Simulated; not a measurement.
A surface is cut from this relaxed crystal of Ca2As:

```
Ca As
1.0
    -2.28574    2.28574    7.92940
     2.28574   -2.28574    7.92940
     2.28574    2.28574   -7.92940
Ca As
4 2
Direct
  0.50000 0.00000 0.50000
  0.00000 0.50000 0.50000
  0.32070 0.32070 0.00000
  0.67930 0.67930 0.00000
  0.13424 0.13424 0.00000
  0.86576 0.86576 0.00000
```

Miller indices refer to the conventional cell of I4/mmm (No. 139), a = 4.571 Å, b = 4.571 Å, c = 15.859 Å, α = 90.00°, β = 90.00°, γ = 90.00°.

The (001) slab of 10 planes, 13.7 Å thick with 15 Å of vacuum as cut; outer planes Ca (top) and As (bottom).

Theory: DFT PBE, scalar-relativistic, plane waves, PAW. Cutoff 420 eV; k points 8×8×1 on the computed 12-atom cell (Γ-centred); Gaussian smearing, width 0.10 eV; no spin polarisation. A dipole correction removes the field between periodic images along c.

With the atoms at the bulk's places:

```yaml
Surface_energy_mean_of_both_faces: 1.31 J/m²
Work_function: 3.56 eV (top), 5.39 eV (bottom)
Dipole_of_the_slab_along_+c_per_cell: 0.21 e·Å
```

Task: What changes when all atoms relax within this surface cell and its symmetry?

Result: The energy falls by 0.103 J/m² a face, and the largest move is 0.41 Å.

For the relaxed slab, the surface energy (mean of both faces) is 1.21 J/m². The work function is 3.56 eV (top), 4.79 eV (bottom) and the dipole of the slab along +c, per cell is 0.14 e·Å.

```tsv
plane (bottom to top)	atoms	spacing to next, bulk (Å)	relaxed (Å)	change (%)
1	As	0.715	0.204	-71.5
2	Ca	2.242	2.583	+15.2
3	Ca	0.715	0.907	+26.9
4	As	2.129	1.983	-6.8
5	Ca2	2.129	2.221	+4.3
6	As	0.715	0.679	-5.0
7	Ca	2.242	2.237	-0.3
8	Ca	0.715	0.786	+10.0
9	As	2.129	2.086	-2.0
10	Ca2
```

In some of the runs charge leaks into the vacuum, so their work functions can be off.

Wall times, where recorded: PBE single point (2 runs, 6 to 12 atoms), 26 to 59 s each; PBE cell relaxation (6 atoms), 5.1 min; PBE relaxation (12 atoms), 7.5 min. They ran on one thread of Intel Xeon Platinum 8375C (Ice Lake), where recorded. Each time covers all that its run computed. Some hosts were shared, so the times are rough. The program was a development build.
